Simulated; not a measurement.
The system is NiS.

```
CELL_PARAMETERS angstrom
3.42500 0.00000 0.00000
-1.71250 2.96614 0.00000
0.00000 0.00000 5.34000
ATOMIC_POSITIONS crystal
Ni 0.00000 0.00000 0.50000
Ni 0.00000 0.00000 0.00000
S 0.66667 0.33333 0.75000
S 0.33333 0.66667 0.25000
```

| Item | Value |
| --- | --- |
| Program | unnamed code |
| Task | relaxation of cell and atoms |
| Functional | PBEsol |
| Potentials or basis | built-in PAW |
| Cutoff | 420 eV (not typed: the program's choice for these potentials) |
| k mesh | 9 × 9 × 5 |
| Occupations | fermi-dirac, width 0.05 eV |
| Spin | collinear spin, ferromagnetic start |
| Starting moments | [1.0, 1.0, 0.0, 0.0] μB |

At the start: volume 13.56 Å³/atom.

**Question.** How do energy, volume and symmetry change on relaxing?

**Answer.** It ends after 6 steps and the volume is 12.75 Å³/atom (-6.0 %); space group P6_3/mmc (No. 194, to 0.05 Å); moment 0.00 μB per cell.

Step by step:
```tsv
step	energy change (eV)	largest force (eV/Å)	volume (Å³)
1	0.0000	0.0000	54.25
2	-0.0917	0.0000	52.43
3	-0.1154	0.0000	50.76
4	-0.1164	0.0000	50.95
5	-0.1165	0.0000	50.98
6	-0.1156	0.0000	50.98
```

Final structure:
```
Ni S
1.0
     3.40383    0.00000    0.00000
    -1.70191    2.94780    0.00000
     0.00000    0.00000    5.08115
Ni S
2 2
Direct
  0.00000 0.00000 0.50000
  0.00000 0.00000 0.00000
  0.66667 0.33333 0.75000
  0.33333 0.66667 0.25000
```

Caveat: the plane-wave basis is chosen anew once the cell has moved, so the energies of steps on either side of that aren't comparable; the PAW data sets come from PBE, with cores solved anew for the run's functional, which leaves a small shift of forces and pressure; the starting moments weren't kept.

Timing: the PBEsol cell relaxation behind this (4 atoms in its input) took 22 s of wall time on 2 threads of Arm Neoverse V1, with a peak memory of 0.4 GiB. The command was `dft run input.yaml --threads 2 --pin off --max-ram 5120MiB --backend cpu --events-out ev --progress --plain --runs-dir out`. The host was shared with other jobs. The program was a development build.
